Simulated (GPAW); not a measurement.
Crystal: Sn.

```xyz
2
Lattice="4.4550 0.0000 0.0000 -3.3067 2.9854 0.0000 -0.5741 -1.4927 4.1580" Properties=species:S:1:pos:R:3 pbc="T T T"
Sn    0.0000    0.0000    0.0000
Sn    2.2275    0.0000    2.0790
```

- Program: GPAW 26.7.0
- Task: relaxation of cell and atoms
- Functional: BLYP
- Dispersion: D4
- Potentials or basis: PAW data sets generated in the run's folder for this functional
- Cutoff: 600 eV
- Basis: pw
- k mesh: 7 × 7 × 7
- Occupations: fermi-dirac, width 0.05 eV
- Spin: no spin polarisation

At the start: pressure 0.9 GPa; volume 27.65 Å³/atom.

Problem. Where does the relaxation end?

Solution. Over 5 steps the energy falls by 2.2 meV/atom and the volume is 28.21 Å³/atom (+2.0 %); space group I4_1/amd (No. 141, to 0.05 Å).

Step by step:
| step | energy change (eV) | largest force (eV/Å) | pressure (GPa) | volume (Å³) |
| --- | --- | --- | --- | --- |
| 1 | 0.0000 | 0.0000 | 0.91 | 55.30 |
| 2 | -0.0012 | 0.0000 | 0.74 | 55.49 |
| 3 | -0.0040 | 0.0000 | -0.08 | 56.44 |
| 4 | -0.0040 | 0.0000 | -0.09 | 56.45 |
| 5 | -0.0044 | 0.0000 | -0.05 | 56.42 |

Final structure:
```cif
data_structure
_symmetry_space_group_name_H-M 'P 1'
_symmetry_Int_Tables_number 1
_cell_length_a 4.4720
_cell_length_b 4.4720
_cell_length_c 4.4720
_cell_angle_alpha 97.591
_cell_angle_beta 97.591
_cell_angle_gamma 137.375
_cell_volume 56.42
loop_
_atom_site_label
_atom_site_type_symbol
_atom_site_fract_x
_atom_site_fract_y
_atom_site_fract_z
_atom_site_occupancy
Sn1 Sn 0.00000 0.00000 0.00000 1
Sn2 Sn 0.75000 0.25000 0.50000 1
```

Caveat: the real-space grid changes only in steps as the cell moves; pairwise dispersion overbinds metals, which lowers pressure and volume.

The BLYP+D4 cell relaxation behind this (2 atoms in its input) took 2.4 min (wall time) on one thread of Intel Xeon Platinum 8488C (Sapphire Rapids). The host was shared with other jobs.
